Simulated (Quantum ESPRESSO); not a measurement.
# BaTiO3 (Pm-3m) in Quantum ESPRESSO: further runs, part 2 of 2

Quantum ESPRESSO 7.5.

## Step 5: Band structure, r2SCAN

The input, pw.in:

```
&CONTROL
  calculation = 'scf'
  prefix = 'pwscf'
  outdir = './tmp'
  pseudo_dir = './pseudo'
  tprnfor = .true.
  tstress = .true.
  disk_io = 'low'
/
&SYSTEM
  ibrav = 0
  nat = 5
  ntyp = 3
  ecutwfc = 88
  nbnd = 28
  input_dft = 'r2scan'
  occupations = 'smearing'
  smearing = 'fd'
  degauss = 0.00367493
  nosym = .true.
/
&ELECTRONS
  conv_thr = 1d-08
  electron_maxstep = 120
  mixing_beta = 0.5
/
ATOMIC_SPECIES
Ba   137.3270 Ba_ONCV_PBE-1.2.upf
Ti    47.8670 Ti_ONCV_PBE-1.2.upf
O     15.9990 O_ONCV_PBE-1.2.upf
CELL_PARAMETERS angstrom
   4.0060000000    0.0000000000    0.0000000000
   0.0000000000    4.0060000000    0.0000000000
   0.0000000000    0.0000000000    4.0060000000
ATOMIC_POSITIONS crystal
Ba     0.5000000000    0.5000000000    0.5000000000
Ti     0.0000000000    0.0000000000    0.0000000000
O      0.0000000000    0.0000000000    0.5000000000
O      0.0000000000    0.5000000000    0.0000000000
O      0.5000000000    0.0000000000    0.0000000000
K_POINTS automatic
5 5 5 0 0 0
```

The input, bands.in:

```
&CONTROL
  calculation = 'bands'
  prefix = 'pwscf'
  outdir = './tmp'
  pseudo_dir = './pseudo'
  disk_io = 'low'
  verbosity = 'high'
/
&SYSTEM
  ibrav = 0
  nat = 5
  ntyp = 3
  ecutwfc = 88
  nbnd = 28
  input_dft = 'r2scan'
  occupations = 'smearing'
  smearing = 'fd'
  degauss = 0.00367493
  nosym = .true.
/
&ELECTRONS
  conv_thr = 1d-08
  electron_maxstep = 120
  mixing_beta = 0.5
  diago_full_acc = .true.
  startingwfc = 'random'
/
ATOMIC_SPECIES
Ba   137.3270 Ba_ONCV_PBE-1.2.upf
Ti    47.8670 Ti_ONCV_PBE-1.2.upf
O     15.9990 O_ONCV_PBE-1.2.upf
CELL_PARAMETERS angstrom
   4.0060000000    0.0000000000    0.0000000000
   0.0000000000    4.0060000000    0.0000000000
   0.0000000000    0.0000000000    4.0060000000
ATOMIC_POSITIONS crystal
Ba     0.5000000000    0.5000000000    0.5000000000
Ti     0.0000000000    0.0000000000    0.0000000000
O      0.0000000000    0.0000000000    0.5000000000
O      0.0000000000    0.5000000000    0.0000000000
O      0.5000000000    0.0000000000    0.0000000000
K_POINTS crystal
60
 0.0000000000  0.0000000000  0.0000000000 1
 0.0000000000  0.0714285714  0.0000000000 1
 0.0000000000  0.1428571429  0.0000000000 1
 0.0000000000  0.2142857143  0.0000000000 1
 0.0000000000  0.2857142857  0.0000000000 1
 0.0000000000  0.3571428571  0.0000000000 1
 0.0000000000  0.4285714286  0.0000000000 1
 0.0000000000  0.5000000000  0.0000000000 1
 0.0714285714  0.5000000000  0.0000000000 1
 0.1428571429  0.5000000000  0.0000000000 1
 0.2142857143  0.5000000000  0.0000000000 1
 0.2857142857  0.5000000000  0.0000000000 1
 0.3571428571  0.5000000000  0.0000000000 1
 0.4285714286  0.5000000000  0.0000000000 1
 0.5000000000  0.5000000000  0.0000000000 1
 0.4545454545  0.4545454545  0.0000000000 1
 0.4090909091  0.4090909091  0.0000000000 1
 0.3636363636  0.3636363636  0.0000000000 1
 0.3181818182  0.3181818182  0.0000000000 1
 0.2727272727  0.2727272727  0.0000000000 1
 0.2272727273  0.2272727273  0.0000000000 1
 0.1818181818  0.1818181818  0.0000000000 1
 0.1363636364  0.1363636364  0.0000000000 1
 0.0909090909  0.0909090909  0.0000000000 1
 0.0454545455  0.0454545455  0.0000000000 1
 0.0000000000  0.0000000000  0.0000000000 1
 0.0357142857  0.0357142857  0.0357142857 1
 0.0714285714  0.0714285714  0.0714285714 1
 0.1071428571  0.1071428571  0.1071428571 1
 0.1428571429  0.1428571429  0.1428571429 1
 0.1785714286  0.1785714286  0.1785714286 1
 0.2142857143  0.2142857143  0.2142857143 1
 0.2500000000  0.2500000000  0.2500000000 1
 0.2857142857  0.2857142857  0.2857142857 1
 0.3214285714  0.3214285714  0.3214285714 1
 0.3571428571  0.3571428571  0.3571428571 1
 0.3928571429  0.3928571429  0.3928571429 1
 0.4285714286  0.4285714286  0.4285714286 1
 0.4642857143  0.4642857143  0.4642857143 1
 0.5000000000  0.5000000000  0.5000000000 1
 0.4545454545  0.5000000000  0.4545454545 1
 0.4090909091  0.5000000000  0.4090909091 1
 0.3636363636  0.5000000000  0.3636363636 1
 0.3181818182  0.5000000000  0.3181818182 1
 0.2727272727  0.5000000000  0.2727272727 1
 0.2272727273  0.5000000000  0.2272727273 1
 0.1818181818  0.5000000000  0.1818181818 1
 0.1363636364  0.5000000000  0.1363636364 1
 0.0909090909  0.5000000000  0.0909090909 1
 0.0454545455  0.5000000000  0.0454545455 1
 0.0000000000  0.5000000000  0.0000000000 1
 0.5000000000  0.5000000000  0.0000000000 1
 0.5000000000  0.5000000000  0.0625000000 1
 0.5000000000  0.5000000000  0.1250000000 1
 0.5000000000  0.5000000000  0.1875000000 1
 0.5000000000  0.5000000000  0.2500000000 1
 0.5000000000  0.5000000000  0.3125000000 1
 0.5000000000  0.5000000000  0.3750000000 1
 0.5000000000  0.5000000000  0.4375000000 1
 0.5000000000  0.5000000000  0.5000000000 1
```

Potentials or basis: SG15 PBE 1.2.

Launch:

```bash
$ OMP_NUM_THREADS=1 mpirun -n 2 pw.x -nk 2 -in pw.in > pw.out
$ OMP_NUM_THREADS=1 mpirun -n 2 pw.x -nk 2 -in bands.in > bands.out
```

The run converged. Its results:

```
Free energy             : -3585.6581 eV
Pressure                : -1.9 GPa
Band gap on the k mesh  : 2.38 eV, indirect (least direct gap 2.40 eV)
Band gap along the path : 2.26 eV, indirect (least direct gap 2.40 eV)
```

Levels at the corners of the path, in eV from the valence-band top:
```
point  band 16  band 17  band 18  band 19  band 20  band 21  band 22  band 23  band 24  band 25
    Γ    -1.14    -1.14    -0.14    -0.14    -0.14     2.26     2.26     2.26     4.44     4.44
    X    -1.87    -1.81    -1.81    -0.73    -0.73     2.40     3.99     3.99     4.45     6.53
    M    -2.63    -1.81    -0.87    -0.87    -0.06     4.01     4.01     4.47     5.32     8.37
    Γ    -1.14    -1.14    -0.14    -0.14    -0.14     2.26     2.26     2.26     4.44     4.44
    R    -2.38    -2.38     0.00     0.00     0.00     4.70     4.70     4.70     7.46     7.46
    X    -1.87    -1.81    -1.81    -0.73    -0.73     2.40     3.99     3.99     4.45     6.53
    M    -2.63    -1.81    -0.87    -0.87    -0.06     4.01     4.01     4.47     5.32     8.37
    R    -2.38    -2.38     0.00     0.00     0.00     4.70     4.70     4.70     7.46     7.46
```

Caveat: the potentials were made for another functional, which shifts forces and pressure; spin-orbit coupling is left out, which moves the levels of the heavy elements; the mesh misses the band edges, which the band path finds closer together. r2SCAN opens gaps a little over a GGA but as a rule still falls short of measured ones.

## Step 6: Summary

| level | potentials or basis | k mesh | cutoff (eV) | SCF threshold | form of the LDA correlation | symmetry | gap on the mesh (eV) | pressure (GPa) |
| --- | --- | --- | --- | --- | --- | --- | --- | --- |
| PBE | SSSP 1.3 efficiency PBE | 7 × 7 × 7 | 748 | 1e-09 Ry | - | - | 1.83 | 2.1 |
| LDA | GBRV 1.5 LDA | 7 × 7 × 7 | 612 | 1e-09 Ry | PZ81 | - | 1.77 | -8.1 |
| PBEsol | GBRV 1.5 PBEsol | 7 × 7 × 7 | 612 | 1e-09 Ry | - | - | 1.81 | -3.6 |
| r2SCAN | SG15 PBE 1.2 | 5 × 5 × 5 | 1197 | 1e-08 Ry | - | off | 2.38 | -1.9 |

Alike in all rows: task band structure; no spin polarisation; cell as given; smearing fermi-dirac 0.05 eV.

Caveats: spin-orbit coupling is left out, which moves the levels of the heavy elements; some levels on the path didn't converge (some runs); the potentials were made for another functional, which shifts forces and pressure (some runs); the mesh misses the band edges, which the band path finds closer together (some runs).

Absolute energies hang on the potentials; compare differences alone.
